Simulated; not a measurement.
K2NiPbN6O12, one structure, two calculations

Cell: a COD entry whose atoms were relaxed with PBE, the cell held.

Space group Fm-3 (No. 202); a = 10.5775 Å.

```
site  Wyckoff  site symmetry       x       y       z
   K       8c            23.  0.2500  0.7500  0.2500
  Ni       4a           m-3.  0.0000  0.0000  0.0000
  Pb       4b           m-3.  0.5000  0.5000  0.5000
   N      24e          mm2..  0.5000  0.8044  0.5000
   O      48h            m..  0.5000  0.7432  0.6015
```

One atom of each set is listed; the run and its k-mesh use a cell of 22 atoms with edges of 7.48, 7.48, 7.48 Å.

First run. The numbers come from a DFT calculation (PBE, plane waves and PAW, scalar-relativistic, collinear spin, 420 eV cutoff, Γ-centred 4×4×4 k-points, Fermi–Dirac smearing 0.02 eV). Start moments as typed (μB): 2 on each Ni, none on the rest.

```tsv
site	V_zz (10²¹ V/m²)	η	m (μB)
Ni	0.00	–	1.37
N	-8.93	0.19	0.04
O	-18.62	0.66	0.01
```

Second run. The same atoms and settings, except that the functional is r2SCAN and the cutoff is 500 eV.

Task: Given the first result, estimate the second.

Result: 

```
site    V_zz     η  change of V_zz  m (μB)
  Ni    0.00     –            0.00    1.51
   N   -9.76  0.29           -0.83    0.04
   O  -19.56  0.63           -0.94    0.01
```

The largest change of V_zz is on O, from -18.62 to -19.56. In per cent, |V_zz| changes by +9 on N, +5 on O (all sites that start above 0.5). Other sites without a gradient aren't listed.

All moments are parallel here, as the start or the cell imposes; many such compounds order antiparallel, where fields and spin densities carried over to other atoms largely cancel. The magnetic order is the one that the run reached from its start moments, not necessarily the measured one.
For the second run: The largest force is 0.5 eV/Å, so the atoms aren't at the calculated equilibrium and relaxing them would move these values. The program didn't check the stability of this electronic state in full, so a lower one may lie near.

Of two timed runs behind this (inputs of 22 atoms), the shorter needed 1.8 min of wall time and the longer 2 min, on one thread of Intel Xeon Platinum 8488C (Sapphire Rapids). Launch command: `dft run input.yaml --threads 1 --pin off --max-ram 3072MiB --backend cpu --events-out ev --progress --plain --runs-dir out`. The hosts were shared with other jobs. The program was a development build.
